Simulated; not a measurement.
# WS2: relaxation of cell and atoms with PBEsol

Crystal: WS2.

```
W S
1.0
     1.57900    0.91164    6.16333
    -1.57900    0.91164    6.16333
     0.00000   -1.82327    6.16333
W S
1 2
Direct
  0.00000 0.00000 0.00000
  0.58100 0.58100 0.58100
  0.75030 0.75030 0.75030
```

Measurements of this composition are mostly on another form, of space group No. 194.

```
Program             : unnamed code
Task                : relaxation of cell and atoms
Functional          : PBEsol
Potentials or basis : all-electron LAPW, scalar-relativistic
Basis error allowed : 0.002 eV/atom
k mesh              : 10 × 10 × 10
Occupations         : fermi-dirac, width 0.05 eV
Spin                : no spin polarisation
Target pressure     : 30 GPa
```

```json
{
 "Relaxed volume": "13.74 Å³/atom",
 "Relaxed cell": "a = 5.584 Å, b = 5.584 Å, c = 5.584 Å, α = 31.09°, β = 31.09°, γ = 31.09°",
 "Space group after relaxing (to 0.05 Å)": "R3m (No. 160)",
 "Energy change on relaxing (the enthalpy is what falls)": "+261.1 meV/atom",
 "Ionic steps": "10",
 "Pressure after relaxing": "30.0 GPa"
}
```

Step by step:
```
step  energy change (eV)  largest force (eV/Å)  volume (Å³)
   1              0.0000                0.5992        53.23
   2              0.3233                0.9437        45.98
   3              0.6040                0.7140        42.72
   4              0.8716                0.1578        40.76
   5              0.7780                0.0308        41.24
   6              0.7828                0.0070        41.22
   7              0.7835                0.0012        41.21
   8              0.7830                0.0012        41.21
   9              0.7834                0.0001        41.21
  10              0.7834                0.0001        41.21
```

Final structure:
```yaml
crystal:
  lattice:
    - [1.49676, 0.86416, 5.31013]
    - [-1.49676, 0.86416, 5.31013]
    - [0.00000, -1.72831, 5.31013]
  atoms:
    - { symbol: W, position: [0.99957, 0.99957, 0.99957] }
    - { symbol: S, position: [0.56698, 0.56698, 0.56698] }
    - { symbol: S, position: [0.76475, 0.76475, 0.76475] }
```

Wall time 7.4 min on 2 threads of Arm Neoverse V1, on a shared host, peak memory 0.65 GiB.

Caveat: the volume moved by over 15 %. Spin-orbit coupling is left out, which matters for the levels of W.
